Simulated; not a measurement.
## TaP under strain

Method: DFT PBEsol, scalar-relativistic, plane waves, PAW. Run with 420 eV cutoff, 15×15×12 k-mesh, Gaussian smearing of 0.10 eV, no spin polarisation.

Reference structure (relaxed):

```
Ta P
1.0
     3.28213    0.00000    0.00000
    -1.64107    2.84241    0.00000
     0.00000    0.00000    3.31682
Ta P
1 1
Direct
  0.66667 0.33333 0.00000
  0.00000 0.00000 0.50000
```

Deformation: uniaxial strain along a, with the lengths of b and c and the atoms relaxed and the angles held, all within the symmetry that the strain leaves. Energies are extrapolated to zero smearing. Stress is positive in compression, on the Cartesian axes of the cell above.

Spin–orbit coupling is left out, which can shift energies with elements as heavy as these.

Strains computed: -1.0, +1.0 %.

(1) At which strain does the energy stand 1.1 meV/atom over the relaxed crystal with σxx = 2.39, σyy = -0.01, σzz = 0.00 GPa?

## Answers

(1) -1.0 %.

Wall times with 2 atoms in the input, where recorded: PBEsol single point, 7.3 s; PBEsol cell relaxation (2 runs), 2.3 to 2.9 min each. They ran on one thread (processor not recorded). Each time covers all that its run computed. The program was a development build.
